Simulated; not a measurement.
Relax this structure to zero stress and force, keeping its symmetry:

```yaml
crystal:
  lattice:
    - [3.27778, 0.00000, 0.00000]
    - [-1.63889, 2.83864, 0.00000]
    - [0.00000, 0.00000, 12.76464]
  atoms:
    - { symbol: Mo, position: [0.00000, 0.00000, 0.50000] }
    - { symbol: W, position: [0.33333, 0.66667, 0.00000] }
    - { symbol: Se, position: [0.00000, 0.00000, 0.13203] }
    - { symbol: Se, position: [0.33333, 0.66667, 0.36888] }
    - { symbol: Se, position: [0.33333, 0.66667, 0.63112] }
    - { symbol: Se, position: [0.00000, 0.00000, 0.86797] }
```

These are results of DFT PBE, scalar-relativistic, plane waves, PAW, not measurements.

Cutoff 420 eV; k points 9×9×2 on the computed 6-atom cell (Γ-centred); Gaussian smearing, width 0.02 eV; no spin polarisation.

**Question.** What does it relax to?

**Answer.** The volume goes up by 4.45 Å³/atom to 24.25 Å³/atom, and the energy falls by 28.2 meV/atom. Final structure:
```cif
data_structure
_symmetry_space_group_name_H-M 'P-6m2'
_symmetry_Int_Tables_number 187
_cell_length_a 3.3203
_cell_length_b 3.3203
_cell_length_c 15.2386
_cell_angle_alpha 90.000
_cell_angle_beta 90.000
_cell_angle_gamma 120.000
_cell_volume 145.49
loop_
_atom_site_label
_atom_site_type_symbol
_atom_site_symmetry_multiplicity
_atom_site_Wyckoff_symbol
_atom_site_fract_x
_atom_site_fract_y
_atom_site_fract_z
_atom_site_occupancy
Mo1 Mo 1 b 0.00000 0.00000 0.50000 1
W1 W 1 c 0.33333 0.66667 0.00000 1
Se1 Se 2 g 0.00000 0.00000 0.11016 1
Se2 Se 2 h 0.33333 0.66667 0.39047 1
```

Course of the relaxation (steps run on the plane waves of an earlier cell, and the basis is chosen afresh near the end, so energy and pressure can step there; trial steps that raised the energy were taken back; energies are free energies):

| step | E − E_final (meV/atom) | largest force component (eV/Å) | P (GPa) | V (Å³/atom) |
| --- | --- | --- | --- | --- |
| 1 | 28.2 | 0.008 | 3.95 | 19.79 |
| 2 | 20.1 | 0.333 | -0.98 | 22.27 |
| 3 | 4.5 | 0.047 | 0.17 | 21.82 |
| 4 | 2.8 | 0.011 | 0.39 | 22.08 |
| 5 | 1.8 | 0.019 | 0.31 | 22.56 |
| 6 | 1.5 | 0.011 | 0.10 | 22.92 |
| 7 | 1.6 | 0.071 | -0.25 | 23.00 |
| 8 | 1.5 | 0.001 | 0.01 | 22.96 |
| 9 | 1.5 | 0.000 | 0.00 | 23.00 |
| 10 | 0.5 | 0.001 | 0.06 | 23.00 |
| 11 | 0.3 | 0.005 | 0.07 | 23.33 |
| 12 | 0.2 | 0.038 | -0.13 | 23.61 |
| 13 | 0.2 | 0.003 | 0.00 | 23.79 |
| 14 | 0.2 | 0.013 | 0.07 | 24.08 |
| 15 | 0.2 | 0.006 | -0.01 | 24.20 |
| 16 | 0.2 | 0.003 | 0.00 | 24.25 |
| 17 | 0.0 | 0.004 | -0.01 | 24.25 |

Spin–orbit coupling is left out, which can shift energies with elements as heavy as these. The cell holds layers, and where no dispersion correction was added their binding is poorly described.

The PBE cell relaxation behind this (6 atoms in its input) needed 11 min (wall time) on one thread (processor not recorded). The program was a development build.
